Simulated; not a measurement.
**Convergence test, Al2Ru**

Method: DFT PBE, scalar-relativistic, plane waves, PAW.

```
Al Ru
1.0
     0.05292    3.99733    4.29016
     2.41165    0.02287    4.29773
     2.36293    3.97693    0.04688
Al Ru
4 2
Direct
  0.08903 0.42592 0.08601
  0.44783 0.06240 0.37025
  0.18956 0.81713 0.15464
  0.77819 0.16980 0.89295
  0.74018 0.74651 0.76424
  0.50986 0.47072 0.48322
```

The Γ-centred k-mesh is 8×8×8. The occupation rule is Gaussian smearing, 0.01 eV. The spin treatment is unpolarised. The valence charge of the PAW sets is Al 3, Ru 16.

The atoms stay fixed while the plane-wave cutoff is varied. ΔE is the energy extrapolated to zero smearing, less that of the reference run (600 eV). The cell was strained and its atoms displaced at random, so that forces don't vanish. Pressure is positive in compression and holds a correction for the finite cutoff (Pulay stress).

Times are rough; the reference took 59 s on 1 thread of Intel(R) Xeon(R) Platinum 8488C (Sapphire Rapids) (shared host), peak memory 0.97 GiB.

Q: Tried: 200, 250, 300, 350, 420, 600 eV. From which plane-wave cutoff on does the energy per atom stay within 100, 10 and 1 meV of the reference?

A: 300 for 100 meV, 350 for 10 meV, none but the reference for 1 meV. The reference itself isn't shown to be converged. At 350 eV, where the energy is within 10 meV, force components already agree to within 0.008 eV/Å, where the largest force is 6.318 eV/Å.

| cutoff (eV) | ΔE (meV/atom) | P (GPa) | largest change of a force component (eV/Å) | gap on mesh (eV) | plane waves at Γ | wall time (s) |
| --- | --- | --- | --- | --- | --- | --- |
| 200 | 3199 | 11.73 | 0.318 | 0.000 | 529 | 17 |
| 250 | 583 | 16.65 | 0.154 | 0.041 | 723 | 21 |
| 300 | 82.1 | 16.03 | 0.039 | 0.084 | 955 | 28 |
| 350 | 9.42 | 15.55 | 0.008 | 0.091 | 1187 | 34 |
| 420 | 1.26 | 15.48 | 0.001 | 0.093 | 1573 | 40 |
| 600 | 0.00 | 15.47 | 0.000 | 0.093 | 2687 | 59 |